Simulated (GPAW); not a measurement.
# SiC (Moissanite 3C) (F-43m) in GPAW: a series of runs

One crystal, SiC (Moissanite 3C), is run at these levels: PBE, LDA, optPBE-vdW; tasks: band structure.

All numbers are computed with GPAW 26.7.0; they aren't measurements. Logs are shortened: lines on timing, memory, paths and dates and some standing lists are left out, and cuts for length are marked. The log counts tension as positive stress, the text compression.

**Experimental background.**

“Insight into the structural, elastic and electronic properties of a new orthorhombic 6O-SiC polytype”, 2020, pmc:7200658 quotes, for a bulk crystal of SiC: band gap 2.4 eV (indirect).

How close the calculation comes is told below.

### Step 1. Starting point

Symmetry: F-43m, No. 216, cubic system. The conventional cell has a = 4.358 Å, b = 4.358 Å, c = 4.358 Å, α = 90.00°, β = 90.00°, γ = 90.00°. Si (site symmetry -43m) is surrounded by 4 C at 1.89 Å. C (site symmetry -43m) is surrounded by 4 Si at 1.89 Å.

### Step 2. Band structure, PBE

File run.py:

```python
import spglib
from ase import Atoms
from ase.dft.bandgap import bandgap
from ase.io import read, write
from gpaw import GPAW

atoms = read('SiC.cif')
cell, positions, numbers = spglib.find_primitive(
    (atoms.cell[:], atoms.get_scaled_positions(), atoms.numbers), symprec=1e-4)
atoms = Atoms(numbers, cell=cell, scaled_positions=positions, pbc=True)

calc = GPAW(mode='lcao',
            h=0.16,
            basis='dzp',
            xc='PBE',
            kpts={'size': (10, 10, 10), 'gamma': True},
            occupations={'name': 'fermi-dirac', 'width': 0.05},
            convergence={'density': 1e-05, 'energy': 1e-05},
            maxiter=150,
            txt='gpaw.txt')
atoms.calc = calc
energy = atoms.get_potential_energy()
forces = atoms.get_forces()
calc.write('gs.gpw')
write('result.traj', atoms)
print(f'Energy: {energy:.6f} eV')
print('Forces (eV/A):')
print(forces.round(4))
print('Fermi level:', round(calc.get_fermi_level(), 4), 'eV')
print(f'Gap: {bandgap(calc)[0]:.4f} eV, direct: {bandgap(calc, direct=True)[0]:.4f} eV')

path = atoms.cell.bandpath('GXWKGLUWLK,UX', npoints=100, eps=1e-4)
bs_calc = calc.fixed_density(kpts=path, symmetry='off', txt='bands.txt')
bs = bs_calc.band_structure()
bs.write('bs.json')
print(f'Gap on the path: {bandgap(bs_calc)[0]:.4f} eV')
```

File SiC.cif:

```cif
data_SiC
_cell_length_a 4.35800000
_cell_length_b 4.35800000
_cell_length_c 4.35800000
_cell_angle_alpha 90.00000000
_cell_angle_beta 90.00000000
_cell_angle_gamma 90.00000000
_space_group_name_H-M_alt 'F-43m'
_space_group_name_Hall 'F -4 2 3'
_space_group_IT_number 216
loop_
_space_group_symop_operation_xyz
'x,y,z'
'y,-x,-z'
'-x,-y,z'
'-y,x,-z'
'x,-y,-z'
'y,x,z'
'-x,y,-z'
'-y,-x,z'
'z,x,y'
'-z,y,-x'
'z,-x,-y'
'-z,-y,x'
'-z,x,-y'
'z,y,x'
'-z,-x,y'
'z,-y,-x'
'y,z,x'
'-x,-z,y'
'-y,z,-x'
'x,-z,-y'
'-y,-z,x'
'x,z,y'
'y,-z,-x'
'-x,z,-y'
'x,y+1/2,z+1/2'
'y,-x+1/2,-z+1/2'
'-x,-y+1/2,z+1/2'
'-y,x+1/2,-z+1/2'
'x,-y+1/2,-z+1/2'
'y,x+1/2,z+1/2'
'-x,y+1/2,-z+1/2'
'-y,-x+1/2,z+1/2'
'z,x+1/2,y+1/2'
'-z,y+1/2,-x+1/2'
'z,-x+1/2,-y+1/2'
'-z,-y+1/2,x+1/2'
'-z,x+1/2,-y+1/2'
'z,y+1/2,x+1/2'
'-z,-x+1/2,y+1/2'
'z,-y+1/2,-x+1/2'
'y,z+1/2,x+1/2'
'-x,-z+1/2,y+1/2'
'-y,z+1/2,-x+1/2'
'x,-z+1/2,-y+1/2'
'-y,-z+1/2,x+1/2'
'x,z+1/2,y+1/2'
'y,-z+1/2,-x+1/2'
'-x,z+1/2,-y+1/2'
'x+1/2,y,z+1/2'
'y+1/2,-x,-z+1/2'
'-x+1/2,-y,z+1/2'
'-y+1/2,x,-z+1/2'
'x+1/2,-y,-z+1/2'
'y+1/2,x,z+1/2'
'-x+1/2,y,-z+1/2'
'-y+1/2,-x,z+1/2'
'z+1/2,x,y+1/2'
'-z+1/2,y,-x+1/2'
'z+1/2,-x,-y+1/2'
'-z+1/2,-y,x+1/2'
'-z+1/2,x,-y+1/2'
'z+1/2,y,x+1/2'
'-z+1/2,-x,y+1/2'
'z+1/2,-y,-x+1/2'
'y+1/2,z,x+1/2'
'-x+1/2,-z,y+1/2'
'-y+1/2,z,-x+1/2'
'x+1/2,-z,-y+1/2'
'-y+1/2,-z,x+1/2'
'x+1/2,z,y+1/2'
'y+1/2,-z,-x+1/2'
'-x+1/2,z,-y+1/2'
'x+1/2,y+1/2,z'
'y+1/2,-x+1/2,-z'
'-x+1/2,-y+1/2,z'
'-y+1/2,x+1/2,-z'
'x+1/2,-y+1/2,-z'
'y+1/2,x+1/2,z'
'-x+1/2,y+1/2,-z'
'-y+1/2,-x+1/2,z'
'z+1/2,x+1/2,y'
'-z+1/2,y+1/2,-x'
'z+1/2,-x+1/2,-y'
'-z+1/2,-y+1/2,x'
'-z+1/2,x+1/2,-y'
'z+1/2,y+1/2,x'
'-z+1/2,-x+1/2,y'
'z+1/2,-y+1/2,-x'
'y+1/2,z+1/2,x'
'-x+1/2,-z+1/2,y'
'-y+1/2,z+1/2,-x'
'x+1/2,-z+1/2,-y'
'-y+1/2,-z+1/2,x'
'x+1/2,z+1/2,y'
'y+1/2,-z+1/2,-x'
'-x+1/2,z+1/2,-y'
loop_
_atom_site_label
_atom_site_type_symbol
_atom_site_symmetry_multiplicity
_atom_site_Wyckoff_symbol
_atom_site_fract_x
_atom_site_fract_y
_atom_site_fract_z
_atom_site_occupancy
Si1 Si 4 a 0.0000000000 0.0000000000 0.0000000000 1
C1 C 4 c 0.2500000000 0.2500000000 0.2500000000 1
```

Potentials or basis: GPAW PAW data sets (gpaw-data 1.2.1), lcao:dzp.

Started as:

```console
$ OMP_NUM_THREADS=1 python run.py
```

gpaw.txt:

```text
__  _  _
 | _ |_)|_||  |
 |__||  | ||/\| - 26.7.0

Input parameters:
  mode=LCAO(),
  basis={'default': 'dzp'},
  convergence={'density': 1e-05, 'energy': 1e-05},
  h=0.16,
  kpts=MonkhorstPack(size=(10, 10, 10), gamma=True),
  maxiter=150,
  occupations=Occupations(name='fermi-dirac', width=0.05),
  xc=XC(name='PBE')

           C
       Si

Atoms  # Å, Bohr magnetons
|   | symbol |        x |        y |        z |    initial magnetic moments |
|---|--------|----------|----------|----------|-----------------------------|
| 0 |     Si | 0.000000 | 0.000000 | 0.000000 | ( 0.0000,  0.0000,  0.0000) |
| 1 |      C | 1.089500 | 1.089500 | 1.089500 | ( 0.0000,  0.0000,  0.0000) |

Unit cell  # Å
| periodic |        x |        y |        z |  lengths |    angles |
|----------|----------|----------|----------|----------|-----------|
|      yes | 0.000000 | 2.179000 | 2.179000 | 3.081571 | 60.000000 |
|      yes | 2.179000 | 0.000000 | 2.179000 | 3.081571 | 60.000000 |
|      yes | 2.179000 | 2.179000 | 0.000000 | 3.081571 | 60.000000 |

Number of symmetries: 24
Symmetry operations  # r_c * U_cc + t_c -> r_c
|    | kind |            matrix            |
|----|------|------------------------------|
|  0 |  E   |  1, 0, 0,  0, 1, 0,  0, 0, 1 |
|  1 |  σ   |  1, 0, 0,  0, 0, 1,  0, 1, 0 |
|  2 |  σ   |  1, 0,-1,  0, 1,-1,  0, 0,-1 |
|  3 |  C3  |  1, 0,-1,  0, 0,-1,  0, 1,-1 |
|  4 |  C3  |  1,-1, 0,  0,-1, 1,  0,-1, 0 |
|  5 |  σ   |  1,-1, 0,  0,-1, 0,  0,-1, 1 |
|  6 |  σ   |  0, 1, 0,  1, 0, 0,  0, 0, 1 |
|  7 |  C3  |  0, 1, 0,  0, 0, 1,  1, 0, 0 |
|  8 |  C2  |  0, 1,-1,  1, 0,-1,  0, 0,-1 |
|  9 |  S4  |  0, 1,-1,  0, 0,-1,  1, 0,-1 |
| 10 |  C3  |  0, 0, 1,  1, 0, 0,  0, 1, 0 |
| 11 |  σ   |  0, 0, 1,  0, 1, 0,  1, 0, 0 |
| 12 |  S4  |  0, 0,-1,  1, 0,-1,  0, 1,-1 |
| 13 |  C3  |  0, 0,-1,  0, 1,-1,  1, 0,-1 |
| 14 |  S4  |  0,-1, 1,  1,-1, 0,  0,-1, 0 |
| 15 |  C2  |  0,-1, 1,  0,-1, 0,  1,-1, 0 |
| 16 |  C3  |  0,-1, 0,  1,-1, 0,  0,-1, 1 |
| 17 |  S4  |  0,-1, 0,  0,-1, 1,  1,-1, 0 |
| 18 |  S4  | -1, 1, 0, -1, 0, 1, -1, 0, 0 |
| 19 |  C3  | -1, 1, 0, -1, 0, 0, -1, 0, 1 |
| 20 |  C3  | -1, 0, 1, -1, 1, 0, -1, 0, 0 |
| 21 |  S4  | -1, 0, 1, -1, 0, 0, -1, 1, 0 |
| 22 |  σ   | -1, 0, 0, -1, 1, 0, -1, 0, 1 |
| 23 |  C2  | -1, 0, 0, -1, 0, 1, -1, 1, 0 |

BZ-sampling:
  Number of BZ points: 1000
  Number of IBZ points: 47

  Monkhorst-Pack size: [10, 10, 10]
  Monkhorst-Pack shift: [0.05, 0.05, 0.05]

K-points  # in reciprocal-cell coordinates
|     |                                coordinates |     weight |
|-----|--------------------------------------------|------------|
|   0 | (  0.00000000,   0.00000000,   0.00000000) | 0.00100000 |
|   1 | (  0.10000000,   0.10000000,   0.00000000) | 0.00600000 |
|   2 | (  0.10000000,   0.10000000,   0.10000000) | 0.00800000 |
|   3 | (  0.20000000,   0.10000000,   0.10000000) | 0.01200000 |
|   4 | (  0.20000000,   0.20000000,   0.00000000) | 0.00600000 |
|   5 | (  0.20000000,   0.20000000,   0.10000000) | 0.02400000 |
|   6 | (  0.20000000,   0.20000000,   0.20000000) | 0.00800000 |
|   7 | (  0.30000000,   0.20000000,   0.10000000) | 0.02400000 |
|   8 | (  0.30000000,   0.20000000,   0.20000000) | 0.02400000 |
|   9 | (  0.30000000,   0.30000000,   0.00000000) | 0.00600000 |
| ... |                                            |            |
|  46 | (  0.50000000,   0.50000000,   0.50000000) | 0.00400000 |

basis functions: 26
Spin-components: 1 (collinear spins)
Bands:           8
Projectors:      10
Spin-degeneracy: 2
Datatype:        <class 'complex'>

Parallelization:
  kpt:    1
  domain: 1
  band:   1

Density:
  Valence electrons: 8.0
  Components: 1
  Grid points: [16 16 16]
  Charge: 0.0  # |e|

Potential:
  Grid points: [16 16 16]

species:
  Si:
    name:    Silicon
    Z:       14.0
    valence: 4
    core:    10
    charge:  0.0  # [|e|]
    compensation charges:
      type: gauss
      rc: 0.33  # [Å]
      lmax: 2
    cutoffs:
      filter: 1.86  # [Å]
      core: 2.06  # [Å]
    projectors
[... 134 lines left out ...]

[... 43 lines left out ...]
    charge:  0.0  # [|e|]
    compensation charges:
      type: gauss
      rc: 0.33  # [Å]
      lmax: 2
    cutoffs:
      filter: 1.86  # [Å]
      core: 2.06  # [Å]
    projectors
    | kind |    occ | energy [eV] | rcut [Å] |
    |------|--------|-------------|----------|
    |   3s |  2.000 |     -10.812 |    1.058 |
    |   3p |  2.000 |      -4.081 |    1.058 |
    |    s |        |      16.399 |    1.058 |
    |    p |        |      23.130 |    1.058 |
    |    d |        |       0.000 |    1.058 |

    LCAO basis set for Si:
      Name: dzp
      File: <dir>
      Number of radial functions: 5
      Number of spherical harmonics: 13
        l=0, rc=6.8594 Bohr: 3s-sz confined orbital
        l=1, rc=9.0625 Bohr: 3p-sz confined orbital
        l=0, rc=3.8906 Bohr: 3s-dz split-valence wave
        l=1, rc=5.2344 Bohr: 3p-dz split-valence wave
        l=2, rc=9.0625 Bohr: d-type Gaussian polarization
      Number of RI-basis functions 0

  C:
    name:    Carbon
    Z:       6.0
    valence: 4
    core:    2
    charge:  0.0  # [|e|]
    compensation charges:
      type: gauss
      rc: 0.20  # [Å]
      lmax: 2
    cutoffs:
      filter: 1.14  # [Å]
      core: 1.14  # [Å]
    projectors
    | kind |    occ | energy [eV] | rcut [Å] |
    |------|--------|-------------|----------|
    |   2s |  2.000 |     -13.751 |    0.635 |
    |   2p |  2.000 |      -5.284 |    0.635 |
    |    s |        |      13.461 |    0.635 |
    |    p |        |      21.927 |    0.635 |
    |    d |        |       0.000 |    0.635 |

    LCAO basis set for C:
      Name: dzp
      File: <dir>
      Number of radial functions: 5
      Number of spherical harmonics: 13
        l=0, rc=5.5469 Bohr: 2s-sz confined orbital
        l=1, rc=6.6719 Bohr: 2p-sz confined orbital
        l=0, rc=3.0312 Bohr: 2s-dz split-valence wave
        l=1, rc=3.7500 Bohr: 2p-dz split-valence wave
        l=2, rc=6.6719 Bohr: d-type Gaussian polarization
      Number of RI-basis functions 0

Reference energy: -8913.972366  # eV

eigensolver:
  <gpaw.new.lcao.eigensolver.LCAOEigensolver object>
density mixing:
  MSR1-Mixer
  Pratt-step length: 0.05
  Maximum mixing coefficient: 0.75
  Old densities: 10
  SVD Regularization: 0.005
  Good broyden scale: 1.0
  Trust region scale: 1.0
  Backstep threshold: 4.0
  History deletion threshold: 6.0
  Fourier metric: weight=20.0, sigma=0.015

occupation numbers:
  Fermi-Dirac:
    width: 0.0500  # eV

FastPoissonSolver using
    Stencil: 12*3+1=37 point O(h^6) finite-difference Laplacian
    FFT axes: [np.int64(0), np.int64(1), np.int64(2)]
    FST axes: []

xc functional:
  name: PBE with 2 nearest neighbor stencil
interpolation: tri-quintic # 5. degree polynomial

convergence criteria:
- Maximum integral of absolute [dens]ity change: 1e-05 electrons / valence electron
- Maximum [total energy] change in last 3 cyles: 1e-05 eV / valence electron
- Maximum integral of absolute [eigenst]ate change: 4e-08 eV^2 / valence electron
maximum number of iterations: 150

SCF iterations
|iter     | |      energy | eigst |  dens |
|---------|-|-------------|-------|-------|
|iter:   1| |  -15.759683 |      c|       |
|iter:   2| |  -15.487690 |      c| -0.62 |
|iter:   3| |  -14.596193 |      c| -0.66 |
|iter:   4| |  -14.606088 |      c| -1.36 |
|iter:   5| |  -14.609147 |      c| -1.71 |
|iter:   6| |  -14.609152 |      c| -3.02 |
|iter:   7| |  -14.609155c|      c| -3.53 |
|iter:   8| |  -14.609155c|      c| -4.65 |
|iter:   9| |  -14.609155c|      c| -5.24c|

Converged in 9 steps
Energy contributions relative to reference atoms: (reference = -8913.972366)

Energy contributions:
  Kinetic:          15.985174
  Coulomb:         -13.230213
  Zero:              0.032841
  External:          0.000000
  Xc:              -17.396956
  Entropy:          -0.000000
  Spinorbit:         0.000000
  ----------------------------
  Free energy:     -14.609155
  Extrapolated:    -14.609155

dipole moment: (-10.817234, -10.817234, -10.817234)  # |e|*Ang

Fermi level: 9.010
Eigenvalues  # (at kpt = [0.000, 0.000, 0.000])
| band index |      eig [eV] | occ [0-2] |
|------------|---------------|-----------|
|          0 |        -7.167 |     2.000 |
|          1 |         8.300 |     2.000 |
|          2 |         8.300 |     2.000 |
|          3 |         8.303 |     2.000 |
|          4 |        14.793 |     0.000 |
|          5 |        15.626 |     0.000 |
|          6 |        15.626 |     0.000 |
|          7 |        15.626 |     0.000 |

Gap: 1.376 eV
Transition (v -> c):
  (s=0, k=0, n=3, [0.00, 0.00, 0.00]) -> (s=0, k=41, n=4, [0.50, 0.50, 0.00])
Direct/indirect transitions are different
Direct gap: 4.612 eV
Transition at: (s=0, k=41, n=3, [0.50, 0.50, 0.00])

Forces  # eV/Ang
|        x |        y |        z |
|----------|----------|----------|
| -0.00000 |  0.00000 | -0.00000 |  # Si   0
| -0.00000 | -0.00000 |  0.00000 |  # C    1

# Writing to gs.gpw (mode='')
```

Wall time 2.9 min (1 thread of AMD EPYC 9R14 (Zen 4), shared host); peak memory 0.18 GiB.

What came out:

- Free energy: -14.6092 eV
- Band gap on the k mesh: 1.38 eV, indirect (least direct gap 4.61 eV)
- Band gap along the path: 1.38 eV, indirect (least direct gap 4.61 eV)

Levels at the corners of the path, in eV from the valence-band top:
```csv
point,band 1,band 2,band 3,band 4,band 5,band 6,band 7
Γ,-15.47,0.00,0.00,0.00,6.49,7.32,7.32
X,-10.44,-7.88,-3.24,-3.24,1.38,4.51,14.21
W,-10.20,-7.11,-5.02,-4.75,5.31,9.60,9.78
K,-10.44,-7.35,-5.59,-2.64,3.17,7.89,12.14
Γ,-15.47,0.00,0.00,0.00,6.49,7.32,7.32
L,-11.91,-8.61,-1.08,-1.08,5.51,7.31,7.31
U,-10.44,-7.35,-5.59,-2.64,3.17,7.89,12.14
W,-10.20,-7.11,-5.02,-4.75,5.31,9.60,9.78
L,-11.91,-8.61,-1.08,-1.08,5.51,7.31,7.31
K,-10.44,-7.35,-5.59,-2.64,3.17,7.89,12.14
U,-10.44,-7.35,-5.59,-2.64,3.17,7.89,12.14
X,-10.44,-7.88,-3.24,-3.24,1.38,4.51,14.21
```

Caveat: the real-space grid adds noise to forces; the basis of atomic orbitals isn't converged, which shifts pressures, moduli and gaps.

(Part 1 of 2 ends here.)
